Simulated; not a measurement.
A plane-wave DFT run (scalar-relativistic PAW potentials unless the input names others): input and command.

```yaml
crystal:
  lattice:
    - [3.5220541623, 2.0334589187, 5.1875562166]
    - [-3.5220541623, 2.0334589187, 5.1875562166]
    - [0.0, -4.0669178374, 5.1875562167]
  atoms:
    - { symbol: Cs, position: [0.2547199226, 0.2547199226, 0.2547199226] }
    - { symbol: Cs, position: [0.7547199226, 0.7547199226, 0.7547199226] }
    - { symbol: Sn, position: [0.0049164333, 0.0049164333, 0.0049164333] }
    - { symbol: Sn, position: [0.5049164333, 0.5049164333, 0.5049164333] }
    - { symbol: F, position: [0.8721199772, 0.1790956487, 0.7176480081] }
    - { symbol: F, position: [0.7176480081, 0.8721199772, 0.1790956487] }
    - { symbol: F, position: [0.1790956487, 0.7176480081, 0.8721199772] }
    - { symbol: F, position: [0.3721199772, 0.2176480081, 0.6790956487] }
    - { symbol: F, position: [0.2176480081, 0.6790956487, 0.3721199772] }
    - { symbol: F, position: [0.6790956487, 0.3721199772, 0.2176480081] }
basis:
  ecutwfc: 420
  ecutrho_ratio: 6
kpoints:
  mp_grid: { grid: [3, 3, 3] }
hamiltonian:
  xc: pbesol
scf:
  occupations: { method: gaussian, width: 0.05 }
output:
  forces: true
  eigenvalues: true
  stress: true
```

```bash
dft run input.yaml --threads 2 --pin off --max-ram 5120MiB --backend cpu --events-out ev --progress --plain --runs-dir out
```

Abridged log:
```
Basis set: ecut = 420 eV, 4325 PW (Γ), exchange–correlation on 108×108×108 points (8 copies of the dense FFT grid, shifted against one another)
Bands: 54, of which v1, the nominal top of the filled ones, is band 44 counted from 1 (43 counted from 0)
Symmetry: 6 space group operations
k-points: 6 of 27 (time reversal used)
SCF iter   1: F=—  HF=-27881.968195 eV  |F-HF|=—  |Δ(HF+E_count)|=         —  Δρ=1.07e-2  dr2=1.67e-1  ethr=1.77e-3  ⟨swp⟩=8.5  Hψ=1421  notcnv=0  defer=3
SCF iter   2: F=—  HF=-27881.926539 eV  |F-HF|=—  |Δ(HF+E_count)|=   4.17e-2  Δρ=3.15e-3  dr2=1.18e-2  ethr=1.90e-4  ⟨swp⟩=2.2  Hψ=681  notcnv=0  defer=22
SCF iter   3: F=—  HF=-27881.923841 eV  |F-HF|=—  |Δ(HF+E_count)|=   2.70e-3  Δρ=6.97e-4  dr2=9.71e-4  ethr=1.34e-5  ⟨swp⟩=2.0  Hψ=452  notcnv=0  defer=16
automatic band count: iteration 3 solves 53 bands in place of 54: the levels show a gap, and the empty bands left out lie too high to hold charge; the band table lists the bands solved (type scf.n_extra_bands for more)
SCF iter   4: F=—  HF=-27881.924068 eV  |F-HF|=—  |Δ(HF+E_count)|=   2.27e-4  Δρ=1.57e-4  dr2=4.71e-5  ethr=1.10e-6  ⟨swp⟩=2.0  Hψ=530  notcnv=0  defer=16
SCF iter   5: F=—  HF=-27881.923983 eV  |F-HF|=—  |Δ(HF+E_count)|=   8.57e-5  Δρ=2.72e-5  dr2=1.54e-6  ethr=5.35e-8  ⟨swp⟩=2.0  Hψ=487  notcnv=0  defer=16
SCF iter   6: F=—  HF=-27881.923984 eV  |F-HF|=—  |Δ(HF+E_count)|=   1.15e-6  Δρ=1.03e-5  dr2=1.79e-7  ethr=1.14e-10  ⟨swp⟩=10.8  Hψ=1664  notcnv=0
SCF iter   7: F=-27881.923984 eV  HF=-27881.923984 eV  |F-HF|=1.80e-8  |Δ(HF+E_count)|=   2.69e-7  Δρ=2.13e-6  dr2=1.05e-8  ethr=1.14e-10  ⟨swp⟩=6.0  Hψ=1245  notcnv=0
SCF 1 converged in 7 iterations: F = -27881.923984 eV  dr2 = 1.05e-8
SCF converged after 7 iterations
Free energy (F): -27881.923984 eV
Harris-Foulkes:  -27881.923984 eV  (|F-HF|=1.80e-8)
Internal energy: -27881.923984 eV  (E = F + TS)
E sigma→0 (E₀):  -27881.923984 eV
Fermi energy:    6.134606 eV
--- Forces (eV/Å), atoms counted from 1 ---
  atom   1  Cs     0.00000000     0.00000000     0.00110713
  atom   2  Cs     0.00000000     0.00000000     0.00110713
  atom   3  Sn     0.00000000     0.00000000     0.00301901
  atom   4  Sn     0.00000000     0.00000000     0.00301901
  atom   5  F     -0.00160735    -0.00006395    -0.00135363
  atom   6  F      0.00085906    -0.00136003    -0.00135363
  atom   7  F      0.00074829     0.00142398    -0.00135363
  atom   8  F     -0.00085906    -0.00136003    -0.00135363
  atom   9  F     -0.00074829     0.00142398    -0.00135363
  atom  10  F      0.00160735    -0.00006395    -0.00135363
--- Stress (GPa, compression-positive) ---
        0.000232       0.000000       0.000000
        0.000000       0.000232       0.000000
        0.000000       0.000000      -0.019609
  P = ⅓ Tr σ = -0.0064 GPa (-0.064 kbar)
```

Apart from outputs and empty bands, the input differs from a reference run on usual settings in kpoints.mp_grid.grid: [6, 6, 6] → [3, 3, 3]; basis.ecutrho_ratio: not typed → 6. The reference, at the same geometry, gave pressure -0.01 GPa, largest force 0.003 eV/Å, gap on the mesh 3.58 eV. This run converged in 7 SCF iterations (reference: 7) with an energy at zero smearing 0.01 meV/atom below the reference's, pressure -0.01 GPa, largest force 0.003 eV/Å, gap on the mesh 3.61 eV. Its k mesh is looser than usual, yet energy, pressure and forces hardly moved.

The run took 5.4 s on 2 threads of AMD EPYC 7R43 64-Core Processor (Zen 3) (shared host), peak memory 0.56 GiB.